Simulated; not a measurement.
# Straining MgPd

The calculation used DFT PBE, scalar-relativistic, plane waves, PAW. Run with 420 eV cutoff, 14×14×14 k-mesh, Gaussian smearing of 0.10 eV, no spin polarisation.

Starting point, cell and atoms relaxed:

```xyz
2
Lattice="3.1861 0.0000 0.0000 0.0000 3.1861 0.0000 0.0000 0.0000 3.1861" Properties=species:S:1:pos:R:3 pbc="T T T"
Mg    0.0000    0.0000    0.0000
Pd    1.5931    1.5931    1.5931
```

Deformation: c alone is stretched, the rest of the cell is held and the atoms relax, all within the symmetry that the strain leaves. Energies are extrapolated to zero smearing.

| strain (%) | ΔE (meV/atom) | a (Å) | b (Å) | c (Å) |
| --- | --- | --- | --- | --- |
| -6.0 | 20.4 | 3.186 | 3.186 | 2.995 |
| -4.0 | 9.0 | 3.186 | 3.186 | 3.059 |
| -2.0 | 2.2 | 3.186 | 3.186 | 3.122 |
| +0.0 | 0.0 | 3.186 | 3.186 | 3.186 |
| +2.0 | 1.7 | 3.186 | 3.186 | 3.250 |
| +4.0 | 6.7 | 3.186 | 3.186 | 3.314 |
| +6.0 | 14.9 | 3.186 | 3.186 | 3.377 |

Problem. What stiffness (1/V) d²E/dε² at zero strain does a cubic fit over all points give?

Solution. A cubic fit gives (1/V) d²E/dε² = 97 GPa at zero strain (the elastic constant along c at held a and b).

Cost: 7 of the runs behind this (PBE single point; inputs of 2 atoms) took 3.7 to 8.4 s of wall time each (median 8.1 s), on one thread (processor not recorded). The program was a development build.
